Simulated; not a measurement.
Predict the output of the script below (the Python package of the program (0.2.0)).

`paw_lapw_th.py`
```python
import dft as az
import numpy as np


def count_gap(report):
    # lowest empty less highest filled band, counting bands; zero where they overlap
    return max(report.get("gap_by_band_count_ev") or 0.0, 0.0)


def main() -> None:
    lattice = az.Lattice.of(
        [-2.055, 2.055, 2.055],
        [2.055, -2.055, 2.055],
        [2.055, 2.055, -2.055],
    )
    sites = [
        ("Th", [0.0, 0.0, 0.0]),
    ]
    xtal = az.Crystal(lattice=lattice)
    for symbol, position in sites:
        xtal = xtal.atom(symbol, position)

    calc = (
        xtal.calculation()
        .functional("pbesol")
        .kpoints(spacing=0.22)
        .occupations(az.OccupationsMethod.COLD, width=0.1)
        .stress()
        .forces()
        .band_table()
    )
    variants = {
        "PAW": calc.pseudopotentials("paw"),
        "LAPW": calc.pseudopotentials("all_electron", lapw=True),
    }
    rows = []
    for label, variant in variants.items():
        summary = variant.run(threads=1).report
        levels = np.array(summary["eigenvalues_ev"][0]) - summary["fermi_energy_ev"]
        print(label, "levels at the first k-point near E_F:", np.round(levels[np.abs(levels) < 5], 3))
        rows.append((label, summary["n_electrons"], np.trace(summary["stress_gpa"]) / 3, count_gap(summary)))
    for row in rows:
        print("; ".join(f"{name} = {round(v, 4) if isinstance(v, float) else v}" for name, v in zip(["treatment", "electrons in bands", "P GPa", "gap by band count eV"], row)))


if __name__ == "__main__":
    main()
```

Running `python paw_lapw_th.py` prints:
```text
DeckWarning: basis.ecutwfc = 420 eV, auto-derived from the records' recommended cutoffs: set by Th (normal level)
PAW levels at the first k-point near E_F: [-4.614  1.136  1.136  1.136  1.324  1.324]
LAPW levels at the first k-point near E_F: [-4.616  1.147  1.147  1.147  1.319  1.319]
treatment = PAW; electrons in bands = 12.0; P GPa = -5.8517; gap by band count eV = 0.0
treatment = LAPW; electrons in bands = 30.0; P GPa = -5.7889; gap by band count eV = 0.0
```
(Warnings from the package without file and line.)

PAW gives -5.852 GPa and LAPW -5.789 GPa, 0.06 GPa apart. They took 0.7 and 4.0 s of processor time.

Reading the output:
- The computed bands are complete only to about 1.3 eV above the Fermi level.
- The mesh is modest for a metal, so energies can be off by several to tens of meV an atom and pressures by half a GPa or more; differences at equal mesh fare better.
- A gap by band count of zero or less means overlapping bands, a metal.
- At these settings the cell as given stands under about -6 GPa, so it isn't at this functional's equilibrium volume.
- This isn't the structure that Th takes at ambient conditions.
- Gaps and levels are Kohn-Sham values on a finite set of k-points, without spin-orbit coupling.
- Pressure is positive in compression; the treatments may keep other shells as core, so totals and counts of electrons can differ.
- Timing: 5.6 s on 1 thread of Intel(R) Xeon(R) Processor @ 2.30GHz (shared host), peak memory 0.53 GiB.
